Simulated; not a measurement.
## TiRh3: equation of state with PBEsol

Crystal: TiRh3.

```
Rh Ti
1.0
     3.82200    0.00000    0.00000
     0.00000    3.82200    0.00000
     0.00000    0.00000    3.82200
Rh Ti
3 1
Direct
  0.50000 0.50000 0.00000
  0.50000 0.00000 0.50000
  0.00000 0.50000 0.50000
  0.00000 0.00000 0.00000
```

```json
{
  "Program": "unnamed code",
  "Task": "equation of state",
  "Functional": "PBEsol",
  "Potentials or basis": "all-electron LAPW, scalar-relativistic",
  "Basis error allowed": "0.001 eV/atom",
  "k mesh": "7 × 7 × 7",
  "Occupations": "fermi-dirac, width 0.05 eV",
  "Spin": "no spin polarisation"
}
```

- Equilibrium volume: 13.72 Å³/atom
- Bulk modulus: 259 GPa
- Pressure derivative of the bulk modulus: 4.8

Energy against volume, from the lowest point:
```
volume (Å³/atom)  energy (meV/atom)
          13.120              23.04
          13.399               6.26
          13.678               0.00
          13.958               3.11
          14.237              14.54
          14.516              33.37
          14.795              58.76
```

All runs of the series together: 2 min on 2 threads of Arm Neoverse V1, on a shared host.
